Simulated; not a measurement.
**InP (F-43m): seeking the equilibrium cell**

Where does the pressure of InP (F-43m) vanish?

The COD entry's cell or inner coordinates are ideal or old and differ from later refinements, so a difference from it is no clean test against experiment.

Computed with an electronic-structure code (DFT r²SCAN, scalar-relativistic, plane waves, PAW, unless a step's input says otherwise).

**The experiment to reproduce.**

From a printed reference work, data compilation, for a bulk crystal of InP at 291.15 K: lattice constant a 5.86875 Å.

How close the calculation comes is told below.

## (1) The starting structure

Symmetry: F-43m, No. 216, cubic system. The conventional cell has a = 5.861 Å, b = 5.861 Å, c = 5.861 Å, α = 90.00°, β = 90.00°, γ = 90.00°. In (site symmetry -43m) is surrounded by 4 P at 2.54 Å. P (site symmetry -43m) has 4 In at 2.54 Å as nearest neighbours.

As a file:

```
In P
1.0
     0.00000    2.93050    2.93050
     2.93050    0.00000    2.93050
     2.93050    2.93050    0.00000
In P
1 1
Direct
  0.00000 0.00000 0.00000
  0.25000 0.25000 0.25000
```

## (2) First run, at the start cell

Input file input.yaml:

```yaml
crystal:
  lattice:
    - [0.0, 2.9305, 2.9305]
    - [2.9305, 0.0, 2.9305]
    - [2.9305, 2.9305, 0.0]
  atoms:
    - { symbol: In, position: [0.0, 0.0, 0.0] }
    - { symbol: P, position: [0.25, 0.25, 0.25] }
basis:
  ecutwfc: 420
  ecutrho_ratio: 4
kpoints:
  mp_grid: { grid: [6, 6, 6] }
hamiltonian:
  xc: pbe
scf:
  occupations: { method: gaussian, width: 0.05 }
output:
  forces: true
  stress: true
  eigenvalues: true
```

Run with:

```sh
$ dft run input.yaml --threads 1 --pin off --max-ram 2560MiB --backend cpu --events-out ev --progress --plain --runs-dir out
```

Log, cut to the lines that bear on the results:

```text
Warning: RAYON_NUM_THREADS=1 ignored (pool sized by the plan → 1); use --threads N
[...]
Pseudopotentials: kind: paw
Pseudopotential: In, paw, valence charge 13, recommended cutoff 420 eV (normal), In.paw
Pseudopotential: P, paw, valence charge 5, recommended cutoff 420 eV (normal), P.paw
Functional definition: PBE
[...]
Crystal: 2 atoms, lattice volume = 50.333 Å³
Basis set: ecut = 420 eV, 941 PW (Γ), exchange–correlation on 60×60×60 points (8 copies of the dense FFT grid, shifted against one another)
Bands: 13, of which v1, the nominal top of the filled ones, is band 9 counted from 1 (8 counted from 0)
Symmetry: 24 space group operations
Space group: F-43m (ITA 216), of the structure as read, at distance tolerance 3.7e-5 Å
k-points: 16 of 216 (time reversal used)
[...]
SCF iter   1: F=—  HF=-6353.972431 eV  |F-HF|=—  |Δ(HF+E_count)|=         —  Δρ=1.77e-3  dr2=3.18e-3  ethr=1.77e-3  ⟨swp⟩=6.4  Hψ=1398  notcnv=0
[...]
SCF iter   6: F=-6353.970341 eV  HF=-6353.970341 eV  |F-HF|=1.24e-8  |Δ(HF+E_count)|=   2.05e-7  Δρ=5.37e-6  dr2=2.54e-8  ethr=5.56e-10  ⟨swp⟩=4.8  Hψ=1159  notcnv=0
[...]
SCF converged after 6 iterations
Free energy (F): -6353.970341 eV
[...]
E sigma→0 (E₀):  -6353.970341 eV
Fermi energy:    7.361090 eV
[...]
--- Forces (eV/Å), atoms counted from 1 ---
  atom   1  In     0.00000000    -0.00000000     0.00000000
  atom   2  P     -0.00000000     0.00000000     0.00000000
[...]
--- Stress (GPa, compression-positive) ---
        3.336360       0.000000      -0.000000
       -0.000000       3.336360       0.000000
       -0.000000       0.000000       3.336360
  P = ⅓ Tr σ = 3.3364 GPa (33.364 kbar)
--- Band table (eV; the first three rows and the last of 16) ---
  k-point 0: bands = ["-7.1915", "-7.1915", "-7.1915", "-7.0396", "-7.0396", "-4.5151", "7.0025", "7.0025", "7.0025", "7.7159", "11.0876", "11.0876", "11.0876"]
[...]
```

It took 2.7 s on 1 thread of Intel Xeon at 2.70GHz, shared host; peak memory 0.32 GiB.

This gives: volume 25.167 Å³/atom, pressure 3.34 GPa, gap on the mesh 0.71 eV.

## (3) Next volume, run 2

Edit input.yaml of step 2 so:

```diff
@@ -2,5 +2,5 @@
   lattice:
-    - [0.0, 2.9305, 2.9305]
-    - [2.9305, 0.0, 2.9305]
-    - [2.9305, 2.9305, 0.0]
+    - [0.0, 2.9520679919, 2.9520679919]
+    - [2.9520679919, 0.0, 2.9520679919]
+    - [2.9520679919, 2.9520679919, 0.0]
   atoms:
```

Run with:

```sh
$ dft run input.yaml --threads 1 --pin off --max-ram 2560MiB --backend cpu --events-out ev --progress --plain --runs-dir out
```

Log, cut to the lines that bear on the results:

```text
Warning: RAYON_NUM_THREADS=1 ignored (pool sized by the plan → 1); use --threads N
[...]
Pseudopotentials: kind: paw
Pseudopotential: In, paw, valence charge 13, recommended cutoff 420 eV (normal), In.paw
Pseudopotential: P, paw, valence charge 5, recommended cutoff 420 eV (normal), P.paw
Functional definition: PBE
[...]
Crystal: 2 atoms, lattice volume = 51.453 Å³
Basis set: ecut = 420 eV, 965 PW (Γ), exchange–correlation on 60×60×60 points (8 copies of the dense FFT grid, shifted against one another)
Bands: 13, of which v1, the nominal top of the filled ones, is band 9 counted from 1 (8 counted from 0)
Symmetry: 24 space group operations
Space group: F-43m (ITA 216), of the structure as read, at distance tolerance 3.7e-5 Å
k-points: 16 of 216 (time reversal used)
[...]
SCF iter   1: F=—  HF=-6353.990116 eV  |F-HF|=—  |Δ(HF+E_count)|=         —  Δρ=1.75e-3  dr2=3.29e-3  ethr=1.77e-3  ⟨swp⟩=6.4  Hψ=1396  notcnv=0
[...]
SCF iter   6: F=-6353.988077 eV  HF=-6353.988077 eV  |F-HF|=7.84e-9  |Δ(HF+E_count)|=   1.53e-7  Δρ=6.52e-6  dr2=3.33e-8  ethr=5.56e-10  ⟨swp⟩=4.8  Hψ=1139  notcnv=0
[...]
SCF converged after 6 iterations
Free energy (F): -6353.988077 eV
[...]
E sigma→0 (E₀):  -6353.988077 eV
Fermi energy:    7.025216 eV
[...]
--- Forces (eV/Å), atoms counted from 1 ---
  atom   1  In     0.00000000    -0.00000000    -0.00000000
  atom   2  P     -0.00000000     0.00000000    -0.00000000
[...]
--- Stress (GPa, compression-positive) ---
        1.765542       0.000000      -0.000000
        0.000000       1.765542       0.000000
       -0.000000       0.000000       1.765542
  P = ⅓ Tr σ = 1.7655 GPa (17.655 kbar)
--- Band table (eV; the first three rows and the last of 16) ---
  k-point 0: bands = ["-7.4254", "-7.4254", "-7.4254", "-7.2842", "-7.2842", "-4.6427", "6.7264", "6.7264", "6.7264", "7.3195", "10.8112", "10.8112", "10.8112"]
[...]
```

It took 1.3 s on 1 thread of Intel Xeon at 2.70GHz, shared host; peak memory 0.32 GiB.

This gives: volume 25.726 Å³/atom, pressure 1.77 GPa, mesh gap 0.59 eV.

## (4) Volume adjusted, run 3

Edit input.yaml of step 3 so:

```diff
@@ -2,5 +2,5 @@
   lattice:
-    - [0.0, 2.9520679919, 2.9520679919]
-    - [2.9520679919, 0.0, 2.9520679919]
-    - [2.9520679919, 2.9520679919, 0.0]
+    - [0.0, 2.9793928863, 2.9793928863]
+    - [2.9793928863, 0.0, 2.9793928863]
+    - [2.9793928863, 2.9793928863, 0.0]
   atoms:
```

Run with:

```sh
$ dft run input.yaml --threads 1 --pin off --max-ram 2560MiB --backend cpu --events-out ev --progress --plain --runs-dir out
```

Log, cut to the lines that bear on the results:

```text
Warning: RAYON_NUM_THREADS=1 ignored (pool sized by the plan → 1); use --threads N
[...]
Pseudopotentials: kind: paw
Pseudopotential: In, paw, valence charge 13, recommended cutoff 420 eV (normal), In.paw
Pseudopotential: P, paw, valence charge 5, recommended cutoff 420 eV (normal), P.paw
Functional definition: PBE
[...]
Crystal: 2 atoms, lattice volume = 52.895 Å³
Basis set: ecut = 420 eV, 1037 PW (Γ), exchange–correlation on 60×60×60 points (8 copies of the dense FFT grid, shifted against one another)
Bands: 13, of which v1, the nominal top of the filled ones, is band 9 counted from 1 (8 counted from 0)
Symmetry: 24 space group operations
Space group: F-43m (ITA 216), of the structure as read, at distance tolerance 3.8e-5 Å
k-points: 16 of 216 (time reversal used)
[...]
SCF iter   1: F=—  HF=-6353.997674 eV  |F-HF|=—  |Δ(HF+E_count)|=         —  Δρ=1.70e-3  dr2=3.33e-3  ethr=1.77e-3  ⟨swp⟩=6.3  Hψ=1385  notcnv=0
[...]
SCF iter   6: F=-6353.995810 eV  HF=-6353.995810 eV  |F-HF|=4.94e-9  |Δ(HF+E_count)|=   2.70e-7  Δρ=6.56e-6  dr2=2.12e-8  ethr=5.56e-10  ⟨swp⟩=4.8  Hψ=1101  notcnv=0
[...]
SCF converged after 6 iterations
Free energy (F): -6353.995810 eV
[...]
E sigma→0 (E₀):  -6353.995810 eV
Fermi energy:    6.613152 eV
[...]
--- Forces (eV/Å), atoms counted from 1 ---
  atom   1  In     0.00000000    -0.00000000     0.00000000
  atom   2  P     -0.00000000     0.00000000     0.00000000
[...]
--- Stress (GPa, compression-positive) ---
        0.001633       0.000000      -0.000000
       -0.000000       0.001633       0.000000
       -0.000000       0.000000       0.001633
  P = ⅓ Tr σ = 0.0016 GPa (0.016 kbar)
--- Band table (eV; the first three rows and the last of 16) ---
  k-point 0: bands = ["-7.7152", "-7.7152", "-7.7152", "-7.5867", "-7.5867", "-4.8000", "6.3893", "6.3893", "6.3893", "6.8310", "10.4710", "10.4710", "10.4710"]
[...]
```

It took 1.4 s on 1 thread of Intel Xeon at 2.70GHz, shared host; peak memory 0.33 GiB.

Result: volume 26.447 Å³/atom, pressure 0.00 GPa, mesh gap 0.44 eV.

## (5) Another level, run 4

Edit input.yaml of step 4 so:

```diff
@@ -9,8 +9,8 @@
 basis:
-  ecutwfc: 420
+  ecutwfc: 500
   ecutrho_ratio: 4
 kpoints:
-  mp_grid: { grid: [6, 6, 6] }
+  mp_grid: { grid: [14, 14, 14] }
 hamiltonian:
-  xc: pbe
+  xc: r2scan
 scf:
```

Run with:

```sh
$ dft run input.yaml --threads 1 --pin off --max-ram 2560MiB --backend cpu --events-out ev --progress --plain --runs-dir out
```

Log, cut to the lines that bear on the results:

```text
Warning: RAYON_NUM_THREADS=1 ignored (pool sized by the plan → 1); use --threads N
[...]
Pseudopotentials: kind: paw
Pseudopotential: In, paw, valence charge 13, recommended cutoff 500 eV (meta_gga), In.paw
Pseudopotential: P, paw, valence charge 5, recommended cutoff 500 eV (meta_gga), P.paw
Functional definition: r2SCAN
[...]
Crystal: 2 atoms, lattice volume = 52.895 Å³
Basis set: ecut = 500 eV, 1363 PW (Γ), exchange–correlation on 128×128×128 points (64 copies of the dense FFT grid, shifted against one another)
Bands: 13, of which v1, the nominal top of the filled ones, is band 9 counted from 1 (8 counted from 0)
Symmetry: 24 space group operations
Space group: F-43m (ITA 216), of the structure as read, at distance tolerance 3.8e-5 Å
k-points: 104 of 2744 (time reversal used)
[...]
SCF iter   1: F=—  HF=-6371.726701 eV  |F-HF|=—  |Δ(HF+E_count)|=         —  Δρ=6.71e-3  dr2=1.86e-2  dr2_τ=9.30e-3  ethr=1.77e-3  ⟨swp⟩=6.1  Hψ=9228  notcnv=0
[...]
SCF iter   6: F=-6371.732276 eV  HF=-6371.732276 eV  |F-HF|=1.99e-8  |Δ(HF+E_count)|=   8.95e-7  Δρ=1.50e-5  dr2=8.14e-8  dr2_τ=1.92e-9  ethr=5.56e-10  ⟨swp⟩=6.0  Hψ=7975  notcnv=0
[...]
SCF converged after 6 iterations
Free energy (F): -6371.732276 eV
[...]
E sigma→0 (E₀):  -6371.732276 eV
Fermi energy:    6.639981 eV
[...]
--- Forces (eV/Å), atoms counted from 1 ---
  atom   1  In     0.00000000    -0.00000000     0.00000000
  atom   2  P     -0.00000000     0.00000000     0.00000000
[...]
--- Stress (GPa, compression-positive) ---
       -1.682740       0.000000      -0.000000
        0.000000      -1.682740       0.000000
       -0.000000       0.000000      -1.682740
  P = ⅓ Tr σ = -1.6827 GPa (-16.827 kbar)
--- Band table (eV; the first three rows and the last of 104) ---
  k-point 0: bands = ["-8.4164", "-8.4164", "-8.4164", "-8.2733", "-8.2733", "-5.4595", "6.2008", "6.2008", "6.2008", "7.0760", "10.6240", "10.6240", "10.6240"]
[...]
```

Run time: 16 s. Hardware: 1 thread of Intel Xeon at 2.70GHz, shared host; peak memory 0.57 GiB.

Read off: volume 26.447 Å³/atom, pressure -1.68 GPa, mesh gap 0.88 eV.

## (6) Volume adjusted, run 5

Edit input.yaml of step 5 so:

```diff
@@ -2,5 +2,5 @@
   lattice:
-    - [0.0, 2.9793928863, 2.9793928863]
-    - [2.9793928863, 0.0, 2.9793928863]
-    - [2.9793928863, 2.9793928863, 0.0]
+    - [0.0, 2.9682097528, 2.9682097528]
+    - [2.9682097528, 0.0, 2.9682097528]
+    - [2.9682097528, 2.9682097528, 0.0]
   atoms:
```

Run with:

```sh
$ dft run input.yaml --threads 1 --pin off --max-ram 2560MiB --backend cpu --events-out ev --progress --plain --runs-dir out
```

Log, cut to the lines that bear on the results:

```text
Warning: RAYON_NUM_THREADS=1 ignored (pool sized by the plan → 1); use --threads N
[...]
Pseudopotentials: kind: paw
Pseudopotential: In, paw, valence charge 13, recommended cutoff 500 eV (meta_gga), In.paw
Pseudopotential: P, paw, valence charge 5, recommended cutoff 500 eV (meta_gga), P.paw
Functional definition: r2SCAN
[...]
Crystal: 2 atoms, lattice volume = 52.301 Å³
Basis set: ecut = 500 eV, 1363 PW (Γ), exchange–correlation on 128×128×128 points (64 copies of the dense FFT grid, shifted against one another)
Bands: 13, of which v1, the nominal top of the filled ones, is band 9 counted from 1 (8 counted from 0)
Symmetry: 24 space group operations
Space group: F-43m (ITA 216), of the structure as read, at distance tolerance 3.7e-5 Å
k-points: 104 of 2744 (time reversal used)
[...]
SCF iter   1: F=—  HF=-6371.731261 eV  |F-HF|=—  |Δ(HF+E_count)|=         —  Δρ=6.79e-3  dr2=1.88e-2  dr2_τ=9.70e-3  ethr=1.77e-3  ⟨swp⟩=6.1  Hψ=9242  notcnv=0
[...]
SCF iter   6: F=-6371.737225 eV  HF=-6371.737225 eV  |F-HF|=1.38e-8  |Δ(HF+E_count)|=   5.82e-7  Δρ=1.18e-5  dr2=4.88e-8  dr2_τ=1.38e-9  ethr=5.56e-10  ⟨swp⟩=5.4  Hψ=7767  notcnv=0
[...]
SCF converged after 6 iterations
Free energy (F): -6371.737225 eV
[...]
E sigma→0 (E₀):  -6371.737225 eV
Fermi energy:    6.809749 eV
[...]
--- Forces (eV/Å), atoms counted from 1 ---
  atom   1  In     0.00000000    -0.00000000    -0.00000000
  atom   2  P     -0.00000000     0.00000000     0.00000000
[...]
--- Stress (GPa, compression-positive) ---
       -0.982488       0.000000      -0.000000
        0.000000      -0.982488       0.000000
       -0.000000       0.000000      -0.982488
  P = ⅓ Tr σ = -0.9825 GPa (-9.825 kbar)
--- Band table (eV; the first three rows and the last of 104) ---
  k-point 0: bands = ["-8.2975", "-8.2975", "-8.2975", "-8.1489", "-8.1489", "-5.3974", "6.3377", "6.3377", "6.3377", "7.2789", "10.7628", "10.7628", "10.7628"]
[...]
```

Wall time 15 s (1 thread of Intel Xeon at 2.70GHz, shared host); peak memory 0.57 GiB.

Read off: volume 26.151 Å³/atom, pressure -0.98 GPa, gap on the mesh 0.94 eV.

## (7) A new volume, run 6

Edit input.yaml of step 6 so:

```diff
@@ -2,5 +2,5 @@
   lattice:
-    - [0.0, 2.9682097528, 2.9682097528]
-    - [2.9682097528, 0.0, 2.9682097528]
-    - [2.9682097528, 2.9682097528, 0.0]
+    - [0.0, 2.9534832212, 2.9534832212]
+    - [2.9534832212, 0.0, 2.9534832212]
+    - [2.9534832212, 2.9534832212, 0.0]
   atoms:
```

Run with:

```sh
$ dft run input.yaml --threads 1 --pin off --max-ram 2560MiB --backend cpu --events-out ev --progress --plain --runs-dir out
```

Log, cut to the lines that bear on the results:

```text
Warning: RAYON_NUM_THREADS=1 ignored (pool sized by the plan → 1); use --threads N
[...]
Pseudopotentials: kind: paw
Pseudopotential: In, paw, valence charge 13, recommended cutoff 500 eV (meta_gga), In.paw
Pseudopotential: P, paw, valence charge 5, recommended cutoff 500 eV (meta_gga), P.paw
Functional definition: r2SCAN
[...]
Crystal: 2 atoms, lattice volume = 51.527 Å³
Basis set: ecut = 500 eV, 1291 PW (Γ), exchange–correlation on 128×128×128 points (64 copies of the dense FFT grid, shifted against one another)
Bands: 13, of which v1, the nominal top of the filled ones, is band 9 counted from 1 (8 counted from 0)
Symmetry: 24 space group operations
Space group: F-43m (ITA 216), of the structure as read, at distance tolerance 3.7e-5 Å
k-points: 104 of 2744 (time reversal used)
[...]
SCF iter   1: F=—  HF=-6371.733056 eV  |F-HF|=—  |Δ(HF+E_count)|=         —  Δρ=6.85e-3  dr2=1.88e-2  dr2_τ=1.03e-2  ethr=1.77e-3  ⟨swp⟩=6.1  Hψ=9219  notcnv=0
[...]
SCF iter   6: F=-6371.739628 eV  HF=-6371.739628 eV  |F-HF|=1.17e-8  |Δ(HF+E_count)|=   3.94e-7  Δρ=1.01e-5  dr2=3.38e-8  dr2_τ=1.18e-9  ethr=5.56e-10  ⟨swp⟩=5.0  Hψ=7635  notcnv=0
[...]
SCF converged after 6 iterations
Free energy (F): -6371.739628 eV
[...]
E sigma→0 (E₀):  -6371.739628 eV
Fermi energy:    7.037117 eV
[...]
--- Forces (eV/Å), atoms counted from 1 ---
  atom   1  In     0.00000000     0.00000000    -0.00000000
  atom   2  P     -0.00000000     0.00000000     0.00000000
[...]
--- Stress (GPa, compression-positive) ---
        0.002131      -0.000000      -0.000000
       -0.000000       0.002131       0.000000
       -0.000000       0.000000       0.002131
  P = ⅓ Tr σ = 0.0021 GPa (0.021 kbar)
--- Band table (eV; the first three rows and the last of 104) ---
  k-point 0: bands = ["-8.1391", "-8.1391", "-8.1391", "-7.9830", "-7.9830", "-5.3144", "6.5216", "6.5216", "6.5216", "7.5500", "10.9484", "10.9484", "10.9484"]
[...]
```

Run time: 15 s. Hardware: 1 thread of Intel Xeon at 2.70GHz, shared host; peak memory 0.57 GiB.

Result: volume 25.763 Å³/atom, pressure 0.00 GPa, gap on the mesh 1.03 eV.

## (8) The runs together

```csv
run,functional,volume (Å³/atom),pressure (GPa),energy from the first of its functional (meV/atom),k mesh
1,PBE,25.167,3.34,0.0,6×6×6
2,PBE,25.726,1.77,-8.9,6×6×6
3,PBE,26.447,0.00,-12.7,6×6×6
4,r2SCAN,26.447,-1.68,0.0,14×14×14
5,r2SCAN,26.151,-0.98,-2.5,14×14×14
6,r2SCAN,25.763,0.00,-3.7,14×14×14
```

The functional changes along the chain: a cheaper one finds the volume first.

## (9) What came out

| quantity | value |
| --- | --- |
| volume | 25.763 Å³/atom |
| pressure | 0.00 GPa |
| conventional cell | a = 5.907 Å, b = 5.907 Å, c = 5.907 Å, α = 90.00°, β = 90.00°, γ = 90.00° |
| gap on the mesh | 1.03 eV |

The volume went from 25.17 to 25.76 Å³/atom (+2.4 %), where 0.00 GPa is left. Against the measured lattice constant a of InP, 5.86875 Å (291.15 K; a printed reference work, data compilation), the calculated 5.907 Å is off by +0.7 %. The calculation has no thermal expansion or zero-point motion.

These are semilocal Kohn-Sham gaps, which aren't the measured quantity. Such gaps usually fall short of the measured ones.
